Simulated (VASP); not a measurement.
# HgSe (F-43m) in VASP: a series of runs

One crystal, HgSe, is run at these levels: PBE; tasks: RPA correlation energy, band structure.

Everything below comes from runs of VASP 6.6.1. Logs are shortened: lines on timing, memory, paths and dates and some standing lists are left out, and cuts for length are marked.

## 1. Starting point

The structure is cubic, space group F-43m (No. 216). The conventional cell has a = 6.078 Å, b = 6.078 Å, c = 6.078 Å, α = 90.00°, β = 90.00°, γ = 90.00°. Hg (site symmetry -43m) is surrounded by 4 Se at 2.63 Å. Around Se (site symmetry -43m) lie 4 Hg at 2.63 Å.

## 2. RPA correlation energy, PBE

Contents of POSCAR:

```
HgSe
1.0
    0.0000000000      3.0390000000      3.0390000000
    3.0390000000      0.0000000000      3.0390000000
    3.0390000000      3.0390000000      0.0000000000
Hg Se
1 1
Direct
    0.0000000000      0.0000000000      0.0000000000
    0.7500000000      0.7500000000      0.7500000000
```

Contents of INCAR.step1:

```
SYSTEM = HgSe
PREC = Accurate
ENCUT = 350
EDIFF = 1E-8
ISMEAR = 0
SIGMA = 0.05
LREAL = .FALSE.
LASPH = .TRUE.
NELM = 80
ALGO = Fast
LWAVE = .TRUE.
LCHARG = .FALSE.
GGA = PE
```

Contents of INCAR.step2:

```
SYSTEM = HgSe
PREC = Accurate
ENCUT = 350
EDIFF = 1E-8
ISMEAR = 0
SIGMA = 0.05
LREAL = .FALSE.
LASPH = .TRUE.
NELM = 1
ALGO = EIGENVAL
LWAVE = .FALSE.
LCHARG = .FALSE.
GGA = PE
LHFCALC = .TRUE.
AEXX = 1.0
ALDAC = 0.0
AGGAC = 0.0
ISTART = 1
PRECFOCK = Fast
```

Contents of INCAR.step3:

```
SYSTEM = HgSe
PREC = Accurate
ENCUT = 350
EDIFF = 1E-8
ISMEAR = 0
SIGMA = 0.05
LREAL = .FALSE.
LASPH = .TRUE.
NELM = 1
ALGO = Exact
LWAVE = .TRUE.
LCHARG = .FALSE.
GGA = PE
NBANDS = 869
LOPTICS = .TRUE.
ISTART = 1
```

Contents of INCAR.step4:

```
SYSTEM = HgSe
PREC = Accurate
ENCUT = 350
EDIFF = 1E-8
ISMEAR = 0
SIGMA = 0.05
LREAL = .FALSE.
LASPH = .TRUE.
NELM = 80
ALGO = ACFDT
LWAVE = .FALSE.
LCHARG = .FALSE.
GGA = PE
NBANDS = 869
ENCUTGW = 200
NOMEGA = 12
ISTART = 1
PRECFOCK = Fast
```

Contents of KPOINTS:

```
regular mesh
0
G
  3 3 3
  0 0 0
```

Potentials or basis: VASP PAW PBE potentials, release 64 (Hg_sv_GW, Se_GW).

The run is started by

```console
cat potpaw_PBE.64/Hg_sv_GW/POTCAR potpaw_PBE.64/Se_GW/POTCAR > POTCAR
cp INCAR.step1 INCAR
mpirun -np 1 vasp_std > vasp.out
cp INCAR.step2 INCAR
mpirun -np 1 vasp_std > vasp.out
cp INCAR.step3 INCAR
mpirun -np 1 vasp_std > vasp.out
cp INCAR.step4 INCAR
mpirun -np 1 vasp_std > vasp.out
```

OUTCAR:

```text
SYSTEM = HgSe
   PREC = Accurate
   ENCUT = 350
   EDIFF = 1E-8
   ISMEAR = 0
   LREAL = .FALSE.
   LASPH = .TRUE.
   NELM = 80
   GGA = PE
   ENCUTGW = 200
   ISTART = 1
   PRECFOCK = Fast

 ion  position               nearest neighbor table
   1  0.000  0.000  0.000-   2 2.63   2 2.63   2 2.63   2 2.63
   2  0.750  0.750  0.750-   1 2.63   1 2.63   1 2.63   1 2.63

  LATTYP: Found a face centered cubic cell.
 ALAT       =     6.0780000000

  Lattice vectors:

 A1 = (   0.0000000000,   3.0390000000,   3.0390000000)
 A2 = (   3.0390000000,   0.0000000000,   3.0390000000)
 A3 = (   3.0390000000,   3.0390000000,   0.0000000000)

Analysis of symmetry for initial positions (statically):
=====================================================================
 Subroutine PRICEL returns:
 Original cell was already a primitive cell.

 Routine SETGRP: Setting up the symmetry group for a
 face centered cubic supercell.

 Subroutine GETGRP returns: Found 24 space group operations
 (whereof 24 operations were pure point group operations)
 out of a pool of 48 trial point group operations.

The static configuration has the point symmetry T_d .

Analysis of symmetry for dynamics (positions and initial velocities):
=====================================================================
 Subroutine PRICEL returns:
 Original cell was already a primitive cell.

 Routine SETGRP: Setting up the symmetry group for a
 face centered cubic supercell.

 Subroutine GETGRP returns: Found 24 space group operations
 (whereof 24 operations were pure point group operations)
 out of a pool of 48 trial point group operations.

The dynamic configuration has the point symmetry T_d .

 Subroutine INISYM returns: Found 24 space group operations
 (whereof 24 operations are pure point group operations),
 and found     1 'primitive' translations

----------------------------------------------------------------------------------------

                                     Primitive cell

  volume of cell :      56.1335

  direct lattice vectors                    reciprocal lattice vectors
     0.000000000  3.039000000  3.039000000    -0.164527805  0.164527805  0.164527805
     3.039000000  0.000000000  3.039000000     0.164527805 -0.164527805  0.164527805
     3.039000000  3.039000000  0.000000000     0.164527805  0.164527805 -0.164527805

  length of vectors
     4.297795016  4.297795016  4.297795016     0.284970518  0.284970518  0.284970518

  position of ions in fractional coordinates (direct lattice)
     0.000000000  0.000000000  0.000000000
     0.750000000  0.750000000  0.750000000

  ion indices of the primitive-cell ions
   primitive index   ion index
                 1           1
                 2           2

----------------------------------------------------------------------------------------

 KPOINTS: regular mesh

Automatic generation of k-mesh.
 Grid dimensions read from file:
 generate k-points for:    3    3    3

 Generating k-lattice:

  Cartesian coordinates                     Fractional coordinates (reciprocal lattice)
    -0.054842602  0.054842602  0.054842602     0.333333333  0.000000000  0.000000000
     0.054842602 -0.054842602  0.054842602     0.000000000  0.333333333  0.000000000
     0.054842602  0.054842602 -0.054842602     0.000000000  0.000000000  0.333333333

  Length of vectors
     0.094990173  0.094990173  0.094990173

  Shift w.r.t. Gamma in fractional coordinates (k-lattice)
     0.000000000  0.000000000  0.000000000

 Subroutine IBZKPT returns following result:
 ===========================================

 Found      4 irreducible k-points:

 Following reciprocal coordinates:
            Coordinates               Weight
  0.000000  0.000000  0.000000      1.000000
  0.333333  0.000000  0.000000      8.000000
  0.333333  0.333333  0.000000      6.000000
 -0.333333  0.333333  0.000000     12.000000
   k-points           NKPTS =      4   k-points in BZ     NKDIM =     27   number of bands    NBANDS=    869
   number of dos      NEDOS =    301   number of ions     NIONS =      2
   total plane-waves  NPLWV =  21952
   dimension x,y,z NGX =    28 NGY =   28 NGZ =   28
   dimension x,y,z NGXF=    56 NGYF=   56 NGZF=   56
   ions per type =               1   1
   NGX,Y,Z   is equivalent  to a cutoff of  10.83, 10.83, 10.83 a.u.
   NGXF,Y,Z  is equivalent  to a cutoff of  21.66, 21.66, 21.66 a.u.
 SYSTEM =  HgSe
   PREC   = accura    normal or accurate (medium, high low for compatibility)
   ISTART =      1    job   : 0-new  1-cont  2-samecut
   ICHARG =      0    charge: 1-file 2-atom 10-const
   ISPIN  =      1    spin polarized calculation?
   LNONCOLLINEAR =      F non collinear calculations
   LSORBIT =      F    spin-orbit coupling
   LASPH  =      T    aspherical Exc in radial PAW
   ENCUT  =  350.0 eV  25.72 Ry    5.07 a.u.   6.56  6.56  6.56*2*pi/ulx,y,z
   NELM   =     80;   NELMIN=  2; NELMDL=  0     # of ELM steps
   EDIFF  = 0.1E-07   stopping-criterion for ELM
   LREAL  =      F    real-space projection
   EDIFFG = 0.1E-06   stopping-criterion for IOM
   NSW    =      0    number of steps for IOM
   IBRION =     -1    ionic relax: 0-MD 1-quasi-New 2-CG
   NFREE  =      0    steps in history (QN), initial steepest desc. (CG)
   ISIF   =      0    stress and relaxation
   ISYM   =      3    0-nonsym 1-usesym 2-fastsym
   POTIM  = 0.5000    time-step for ionic-motion
   TEBEG  =    0.0;   TEEND  =   0.0 temperature during run
   PSTRESS=    0.0 pullay stress
   NELECT =      26.0000    total number of electrons
   NUPDOWN=      -1.0000    fix difference up-down
   EMIN   =  10.00;   EMAX   =-10.00  energy-range for DOS
   EFERMI =   0.00;   METHOD = LEGACY
   ISMEAR =     0;   SIGMA  =   0.05  broadening in eV -4-tet -1-fermi 0-gaus
   EFERMI_NEDOS =   21; number of points for ismear=-14 and -15
   IALGO  =     38    algorithm
   IMIX   =      4    mixing-type and parameters
     AMIX     =   0.40;   BMIX     =  1.00
     AMIX_MAG =   1.60;   BMIX_MAG =  1.00
  volume/ion in A,a.u.               =      28.07       189.40
  Fermi-wavevector in a.u.,A,eV,Ry     =   1.266656  2.393632 21.829414  1.604417
  Thomas-Fermi vector in A             =   2.399845
   LORBIT       =      0    0 simple, 1 ext, 2 COOP (PROOUT), +10 PAW based schemes
   GGA     = PE    functional components
   LHFCALC =     T    Hartree Fock is set to
   PRECFOCK=fast      Normal, Fast or Accurate (Low or Medium for compatibility)
   ENCUT4O =  -1.0   cutoff for four orbital integrals eV
   NKREDX  =     1    reduce k-point grid by
   NKREDY  =     1    reduce k-point grid by
   NKREDZ  =     1    reduce k-point grid by
   AEXX    =    1.0000 exact exchange contribution
   HFSCREEN=    0.0000 screening length (either q_TF or 0.3 A-1)
   HFSCREENC=   0.0000 screening length for correlation (either q_TF or 0.3 A-1)
   ENCUTFOCK=  -1.0 apply spherical cutoff to Coloumb kernel
   IVDW    =     0    specifies the selected vdW correction
   LEPSILON=     F    determine dielectric tensor
   LRPA    =     F    only Hartree local field effects (RPA)
   LRPAFORCE           =     F    calculate RPA forces
   ENCUTGW             = 200.0    cutoff for response function in eV
   ENCUTGWSOFT         = 160.0    soft cutoff for Coulomb kernel in GW response function in eV
   ENCUTLF             =  -1.0    cutoff for local field effects
   NELMGW              =     1    number of iterations in solving QP/BSE equation
   NELMHF              =     1    number of iterations in the inner HF iteration
   NKREDLFX            =     1    NKREDLFY  =   1   NKREDLFZ  =   1
 non-spin polarized calculation
 Gauss-broadening in eV      SIGMA  =   0.05
  energy-cutoff  :      350.00
  volume of cell :       56.13
 maximum number of plane-waves:       869
 NGX is ok and might be reduce to    28
  NGX = 16; NGY = 16; NGZ = 16
   NGX = 13   NGY = 13   NGZ = 13
 maximum number of plane-waves:       365

      cutoff energy     smooth cutoff   RPA   correlation   Hartree contr. to MP2
---------------------------------------------------------------------------------
            200.000           160.000      -29.3711099659      -47.3942846820
            190.476           152.381      -29.1100696866      -47.1029142420
            181.406           145.125      -28.8341603122      -46.7929535096
            172.768           138.214      -28.5466138151      -46.4675381612
            164.541           131.632      -28.2514169241      -46.1305002599
            156.705           125.364      -27.9348982841      -45.7657558258
            149.243           119.394      -27.6080297617      -45.3855194627
            142.136           113.709      -27.2732541408      -44.9917058872
  linear regression
  converged value                          -32.4779824191      -50.9621728167
```

It took 15 min on 1 thread of Intel Xeon Platinum 8488C (Sapphire Rapids), shared host; peak memory 0.51 GiB.

What came out:

```
Band gap on the k mesh, mean-field level : none (metal or under the smearing width)
RPA correlation energy                   : -16.239 eV/atom
RPA total energy per cell                : -40.890 eV
RPA correlation energy per cell          : -32.478 eV
```

Caveat: the k mesh is coarse (spacing up to 0.60 Å⁻¹), so the values aren't converged; the ground state has no gap, which makes the many-body step unreliable.

[end of part 1 of 2]
